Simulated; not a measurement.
# CuF2 (P2_1/c): energies of magnetic orders, part 2 of 3

Which of a few magnetic orders of CuF2 (P2_1/c) is lowest at one geometry?

DFT PBE+U (U_eff = 4 eV on Cu 3d), scalar-relativistic, plane waves, PAW. The steps go on from the part before. The runs add the D3(BJ) dispersion term to the functional named.

## 5. Antiferromagnetic, propagation vector (1/2, 0, 0)

input.yaml

```yaml
crystal:
  lattice:
    - [2.7703348001, 0.0, -4.5854784222]
    - [0.0, 4.543206285, 0.0]
    - [4.0070111807, 0.0, 4.6933271616]
  atoms:
    - { symbol: Cu, position: [0.0, 0.0, 0.0], spin: 1.0 }
    - { symbol: Cu, position: [-0.5, 0.5, 0.0], spin: -1.0 }
    - { symbol: F, position: [-0.1624969057, 0.3037419879, 0.1280729115] }
    - { symbol: F, position: [0.1624969057, 0.8037419879, 0.3719270885] }
    - { symbol: F, position: [-0.3375030943, 0.6962580121, 0.3719270885] }
    - { symbol: F, position: [-0.6624969057, 0.1962580121, 0.1280729115] }
    - { symbol: Cu, position: [0.5, 0.0, 0.5], spin: -1.0 }
    - { symbol: Cu, position: [0.0, 0.5, 0.5], spin: 1.0 }
    - { symbol: F, position: [0.3375030943, 0.3037419879, 0.6280729115] }
    - { symbol: F, position: [0.6624969057, 0.8037419879, 0.8719270885] }
    - { symbol: F, position: [0.1624969057, 0.6962580121, 0.8719270885] }
    - { symbol: F, position: [-0.1624969057, 0.1962580121, 0.6280729115] }
basis:
  ecutwfc: 420
  ecutrho_ratio: 4
kpoints:
  mp_grid: { grid: [4, 4, 4] }
hamiltonian:
  xc: pbe
  hubbard: { sites: [{ species: Cu, l: d, u_eff: 4.0 }] }
  dispersion: d3bj
scf:
  occupations: { method: gaussian, width: 0.05 }
  lower_state_search: "off"
output:
  forces: true
  stress: true
  eigenvalues: true
  populations: true
  hubbard: { sites: [{ species: Cu, l: d }] }
magnetization:
  spin_polarized: true
checkpoint:
  read: start.run
  write: ck
  compress: false
  write_wavefunctions: false
  write_every: 100000
```

start.run holds the state that an earlier run reached from these same starting moments.

Started as:

```bash
$ dft run input.yaml --threads 8 --pin off --max-ram 22528MiB --backend cpu --events-out ev --progress --plain --runs-dir out
```

The program printed:

```text
Warning: RAYON_NUM_THREADS=8 ignored (pool sized by the plan → 8); use --threads N
Cu: projections on atomic orbitals take those of the free atom [Ne] 3s2 3p6 3d10 4s1, of charge +0.00 (hamiltonian.pseudopotentials.projection_atoms); the dataset's partial waves leave at most 2.0e-6 of an orbital's norm unspanned inside its sphere
F: projections on atomic orbitals take those of the free atom [He] 2s2 2p5, of charge +0.00 (hamiltonian.pseudopotentials.projection_atoms); the dataset's partial waves leave at most 1.6e-8 of an orbital's norm unspanned inside its sphere
Engine: dft, aarch64-unknown-linux-gnu
Pseudopotentials: kind: paw
Pseudopotential: Cu, paw, valence charge 19, recommended cutoff 420 eV (normal), Cu.paw
Pseudopotential: F, paw, valence charge 7, recommended cutoff 420 eV (normal), F.paw
Functional definition: PBE
  parameter kappa = 0.804
  parameter beta = 0.06672455060314922
  exchange = pbe_x(kappa = kappa, mu = beta*pi^2/3)
  correlation = pbe_c(beta = beta)
Crystal: 12 atoms, lattice volume = 142.548 Å³
Basis set: ecut = 420 eV, 2777 PW (Γ), exchange–correlation on 72×64×90 points (8 copies of the dense FFT grid, shifted against one another)
Bands: 82, of which v1, the nominal top of the filled ones, is band 66 counted from 1 (65 counted from 0)
Symmetry: 4 space group operations
Space group: P21/c (ITA 14), of the structure as read, at distance tolerance 5.2e-5 Å
Magnetic group: BNS 14.80 (UNI 87), of the structure as read, at distance tolerance 5.2e-5 Å
k-points: 30 of 64
Non-local potential: Cu, projectors of the file, l = 0: 3, l = 1: 2, l = 2: 3, l = 3: 1
Non-local potential: F, projectors of the file, l = 0: 2, l = 1: 2, l = 2: 1
PAW form: soft (Blöchl's): semilocal exchange-correlation on the pseudo side does not see the compensation charge
PAW one-centre angular grid: Cu, 590 points (default); XC on 64 Gauss nodes
PAW one-centre angular grid: F, 110 points (default); XC on 64 Gauss nodes
Initial density: read from a saved state, or passed on in memory by an earlier SCF of this step, an earlier step, the calling program or the single point that the run made first
Stability of the state it starts from, as read at its close in the collinear treatment: not read negative (Ritz values of 1 − χ₀K, real part plus size of imaginary part, from 0.35 to 0.95, by its mixing steps under the symmetry group of the SCF that read it); its run was given moments
Starting moments: Σ|m| = 4 μB on 4 of 12 sites; this step starts from the density that it was given
Initial wavefunctions: pseudopotential atomic-orbital guess
Functional: x = pbe(κ = 0.804, μ = 0.2195149727645171), c = pbe(β = 0.06672455060314922)
the translation (0.5, 0, 0.5) carries every atom to within crystal.symmetry.tolerance of an atom of its element with the starting moment reversed, but both spin channels are solved: the run starts from a saved state that isn't shown to keep it, or this solve from the single point that its walk made first
iter 1 solved again at ethr=2.52e-7 eV; its pass at ethr=3.10e-3 eV (dr2=3.33e-4 eV) is discarded
SCF iter   1: F=—  HF=-32962.977845 eV  |F-HF|=—  |Δ(HF+E_count)|=         —  Δρ=1.00e-5 (↑1.00e-5 ↓9.47e-6)  dr2=2.15e-7  dr2_m=1.93e-8  M=0.000 μB ∫|m|=3.687 μB  β_m=0.30  ethr=2.52e-7  ⟨swp⟩=3.0  Hψ=30327  notcnv=0
eigensolver tolerance schedule: the retry pair's looser diagonalisation over-reported the residual by 1547.95 of it (diagonalisation noise at 0.14 of the residual, at the tolerance the schedule requests for it); recorded, not acted on — ethr = c·dr2/N_el stays at c = 1.0e-1
preconditioner: auto → Resta (q_TF=auto, 2.694 Å⁻¹)  ε∞=4.7  [insulator: Δε(μ)=2.252 eV  Ē_g=16.074 eV  σ=0.050 eV  W_gap=1.00  n_scr=42 (ndim 8)  ℏωp=31.1 eV  f_vac=0.184  D(μ)=0.00/eV (n_scr^D=0)  ε∞_Penn≈4.7]
spin=Collinear: Resta preconditioning applied to the charge; magnetization (m = ρ↑ − ρ↓) channel mixes plain (no charge-response kernel on spin).
SCF iter   2: F=—  HF=-32962.977845 eV  |F-HF|=—  |Δ(HF+E_count)|=   1.43e-7  Δρ=6.48e-6 (↑6.47e-6 ↓6.48e-6)  dr2=5.22e-8  dr2_m=1.05e-8  M=0.000 μB ∫|m|=3.687 μB  β_m=0.49  ethr=7.58e-11  ⟨swp⟩=4.4  Hψ=20433  notcnv=0
SCF iter   3: F=-32962.977845 eV  HF=-32962.977845 eV  |F-HF|=3.02e-8  |Δ(HF+E_count)|=   1.65e-7  Δρ=3.21e-6 (↑3.21e-6 ↓3.20e-6)  dr2=1.28e-8  dr2_m=4.42e-9  M=0.000 μB ∫|m|=3.687 μB  ethr=3.95e-11  ⟨swp⟩=2.3  Hψ=15130  notcnv=0
SCF 1 converged in 3 iterations: F = -32962.977845 eV  dr2 = 1.28e-8
SCF converged after 3 iterations
Magnetization: 0.0000 μB (66.0000 up, 66.0000 down)
Absolute magnetization: 3.6416 μB (∫|ρ↑−ρ↓|, with the PAW one-centre terms)
Spin contamination: 1.9131 ħ² per cell (⟨S²⟩ above its minimum at these occupations)
Per-site moments (μB) at R_I (Å): [(0.7459917629557672, 0.7956611089776904), (-0.7459901318082927, 0.7956611089776903), (-0.0011510669003391117, 0.7956611089776905), (-0.0011510669003392201, 0.7956611089776905), (0.0011502509054884193, 0.7956611089776905), (0.001150250905488456, 0.7956611089776905), (-0.7459901318082923, 0.7956611089776905), (0.7459917629557667, 0.7956611089776904), (0.00115025090548849, 0.7956611089776906), (0.0011502509054884685, 0.7956611089776903), (-0.0011510669003391807, 0.7956611089776904), (-0.001151066900339092, 0.7956611089776904)]
Free energy (F): -32962.977845 eV
Harris-Foulkes:  -32962.977845 eV  (|F-HF|=3.02e-8)
Internal energy: -32962.977845 eV  (E = F + TS)
E sigma→0 (E₀):  -32962.977845 eV
Fermi energy:    5.511632 eV
--- Per-component energies (eV) ---
  E_band       = -2517.696355
  E_kinetic    = 2823.374703
  E_local      = -25509.808133  (includes V_loc(G=0)·N_el)
  E_nonlocal   = 2148.387965
  E_hartree    = 10833.503848
  E_xc         = -984.280114
  E_vxc        = -1263.791165  (∫ρ·V_xc dr)
  E_hubbard    = 1.964587  (on-site DFT+U / exact-exchange correction)
  E_vhub       = -69.718936  (the Hubbard potential's part of the band-sum identity)
  E_paw        = -8245.662419  (= ΣΔE_a)
  E_vpaw       = -2313.160823  (= ΣTr[D̂ρ^β])
  E_aug_tail   = 0.017965  (compensation charges beyond the density's cutoff)
  E_ewald      = -14028.780817
  E_disp       = -1.695431  (pairwise vdW)
  E_smearing   = -0.000000  (= −TS)
  E_closure    = 0.000000  (closes the sum)
  Σ components = -32962.977845   (vs F -32962.977845, Δ=0.00e0)
--- Forces (eV/Å), atoms counted from 1 ---
  atom   1  Cu     0.00000000     0.00000000     0.00000000
  atom   2  Cu     0.00000000     0.00000000     0.00000000
  atom   3  F     -0.05655687    -0.01507038    -0.01812978
  atom   4  F      0.05655687    -0.01507038     0.01812978
  atom   5  F      0.05655625     0.01507136     0.01812952
  atom   6  F     -0.05655625     0.01507136    -0.01812952
  atom   7  Cu     0.00000000     0.00000000    -0.00000000
  atom   8  Cu     0.00000000     0.00000000     0.00000000
  atom   9  F     -0.05655625    -0.01507136    -0.01812952
  atom  10  F      0.05655625    -0.01507136     0.01812952
  atom  11  F      0.05655687     0.01507038     0.01812978
  atom  12  F     -0.05655687     0.01507038    -0.01812978
  max |Σ_I F_I| component: 6.94e-18 eV/Å
--- Stress (GPa, compression-positive) ---
       -0.358969       0.000000      -0.008127
        0.000000      -0.181362      -0.000000
       -0.007990      -0.000000      -0.078747
  P = ⅓ Tr σ = -0.2064 GPa (-2.064 kbar)
--- Band table (eV; the first three rows and the last of 60) ---
[... 4 lines left out ...]
Occupation matrices written to <dir>
--- Löwdin populations: 12 sites ---
  site symbol       q [e]    m [muB]
     0     Cu     17.6391     0.7170
     1     Cu     17.6391    -0.7170
     2      F      7.6135     0.0000
     3      F      7.6135     0.0000
     4      F      7.6135    -0.0000
     5      F      7.6135    -0.0000
     6     Cu     17.6391    -0.7170
     7     Cu     17.6391     0.7170
     8      F      7.6135    -0.0000
     9      F      7.6135    -0.0000
    10      F      7.6135     0.0000
    11      F      7.6135     0.0000
  spilling = 0.004058 (of n_electrons = 132.000000)
--- Occupation matrices: 4 shells (run DFT+U table (all-electron-ortho-atomic); ε = 1.24e-2) ---
  Cu0 d_3D: site group Ci (-1)
  Cu0 d_3D up     Tr n = 4.9665  λ = 0.989 0.990 0.995 0.996 0.997  [5× z2 0.20 Ag(1.00)]
  Cu0 d_3D dn     Tr n = 4.2395  λ = 0.260 0.989 0.996 0.997 0.998  [yz 0.54 Ag(1.00) | 4× z2 0.24 Ag(1.00)]
  Cu1 d_3D: site group Ci (-1)
  Cu1 d_3D up     Tr n = 4.2395  λ = 0.260 0.989 0.996 0.997 0.998  [yz 0.54 Ag(1.00) | 4× z2 0.24 Ag(1.00)]
  Cu1 d_3D dn     Tr n = 4.9665  λ = 0.989 0.990 0.995 0.996 0.997  [5× z2 0.20 Ag(1.00)]
  Cu6 d_3D: site group Ci (-1)
  Cu6 d_3D up     Tr n = 4.2395  λ = 0.260 0.989 0.996 0.997 0.998  [yz 0.54 Ag(1.00) | 4× z2 0.24 Ag(1.00)]
  Cu6 d_3D dn     Tr n = 4.9665  λ = 0.989 0.990 0.995 0.996 0.997  [5× z2 0.20 Ag(1.00)]
  Cu7 d_3D: site group Ci (-1)
  Cu7 d_3D up     Tr n = 4.9665  λ = 0.989 0.990 0.995 0.996 0.997  [5× z2 0.20 Ag(1.00)]
  Cu7 d_3D dn     Tr n = 4.2395  λ = 0.260 0.989 0.996 0.997 0.998  [yz 0.54 Ag(1.00) | 4× z2 0.24 Ag(1.00)]
  Tr n, λ and their labels are of the run-group-symmetrised matrices; stabiliser: 8 of 16 elements of G0×{1,Θ} (closed), max defect 2.3e-6 at τ = 2.6e-3
```

Wall time 6 s (8 threads of Arm Neoverse V2, shared host); peak memory 1.2 GiB.

Read off: volume 11.879 Å³/atom, pressure -0.21 GPa, gap on the mesh 2.25 eV, moments in the atoms' spheres Cu 0.75, -0.75 μB.

In this order, neighbours among magnetic atoms: 0 of 6 parallel, 4 of 4 parallel (shell by shell, nearest first).

## 6. The orders side by side

Orders of one name are numbered as they were run above.

```
                                            order  above the lowest (meV/atom)  largest moment (μB)  pressure (GPa)  gap on the mesh (eV)  order kept
                                    ferromagnetic                          8.9                 0.77             0.1                  1.65         yes
          antiferromagnetic, in the cell as typed                          1.0                 0.75            -0.2                  2.06         yes
antiferromagnetic, propagation vector (1/2, 0, 0)                          0.0                 0.75            -0.2                  2.25         yes
```

The first row is the run of the earlier session that started with parallel moments (-2746.9060 eV/atom).

The work goes on in this order: antiferromagnetic, propagation vector (1/2, 0, 0), the lowest.

[end of part 2 of 3]
